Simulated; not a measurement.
# ZrOs: strain energy, fitted

ZrOs, Pm-3m, a = 3.247 Å. The structure is a COD entry; whether it is the stable form wasn't checked. The program: PBEsol, PAW, 420 eV, Γ-centred 16×16×16 mesh on 2 atoms, Gaussian smearing 0.10 eV; no spin polarisation. Series: biaxial strain in the a-b plane, c and atoms relaxed; x is the strain in per cent. y is the free energy over the unstrained cell, V0 = 17.121 Å³/atom.

```tsv
x (%)	y (meV/atom)
-3.0	?
-2.0	18.59
-1.0	4.51
0.0	0.00
1.0	4.55
2.0	17.94
3.0	40.02
```

Question: Fit y = c2 x² + c3 x³ to the other rows, turn c2 into a modulus, and predict the missing energy.

Answer: Least squares on the rows shown. y = 4.5645 x² − 0.039354 x³. In eV per unit strain² c2 is 45.64; M is the biaxial modulus (E = M V0 ε²): 45.64 × 160.2 / (17.121) = 427 GPa. At x = -3.0 the fit asked for gives 42.14 meV/atom. The run gave 42.19 meV/atom, so the fit is 0.05 meV/atom too low, within twice the rms miss on the fitted rows (0.04 meV/atom).

Spin–orbit coupling is left out, which can shift energies with elements as heavy as these.

Wall time of the runs with 2 atoms in the input, where recorded: PBEsol single point, 4.2 s; PBEsol cell relaxation (6 runs), 50 to 64 s each. They ran on one thread of Arm Neoverse V2. This isn't a like-for-like benchmark. The hosts were shared, and the program was a development build.
